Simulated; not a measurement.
How settings move the results for ThSb

```yaml
crystal:
  lattice:
    - [0.00000, 3.15900, 3.15900]
    - [3.15900, 0.00000, 3.15900]
    - [3.15900, 3.15900, 0.00000]
  atoms:
    - { symbol: Th, position: [0.00000, 0.00000, 0.00000] }
    - { symbol: Sb, position: [0.50000, 0.50000, 0.50000] }
```

Atom numbers follow the list: Th1, Sb2.

The cell is COD entry 9008745, as deposited and not checked against the literature; nothing was relaxed.

Spin–orbit coupling is left out, though it moves levels of the heavy atoms by tenths of an eV or more.

All numbers below come from an electronic-structure code, DFT, PBE, all-electron LAPW, scalar-relativistic.

Numerical set-up: a Γ-centred 10×10×10 k mesh, Fermi–Dirac smearing of 0.05 eV, basis error target 0.5 meV/atom, no spin polarisation. One setting is then changed at a time.

| filling | energy at zero smearing less the base's (meV/atom) | P (GPa) | cutoff chosen (eV) |
| --- | --- | --- | --- |
| Fermi–Dirac 0.05 eV (base) | 0.0 | 2.12 | 193 |
| tetrahedron | -0.6 | – | 193 |
| Gaussian 0.05 eV | -0.2 | 2.09 | 193 |
| Fermi–Dirac 0.15 eV | -1.0 | 2.27 | 193 |
| Fermi–Dirac 0.28 eV | 1.4 | 2.75 | 193 |
| Methfessel–Paxton 0.2 eV | 0.3 | 2.10 | 193 |

Run times: 6 timed runs behind this (inputs of 2 atoms) took 9.3 to 26 s of wall time each (median 10 s), on one thread of Intel Xeon 6975P-C (Granite Rapids), where recorded. Some hosts were shared with other jobs. The program was a development build.
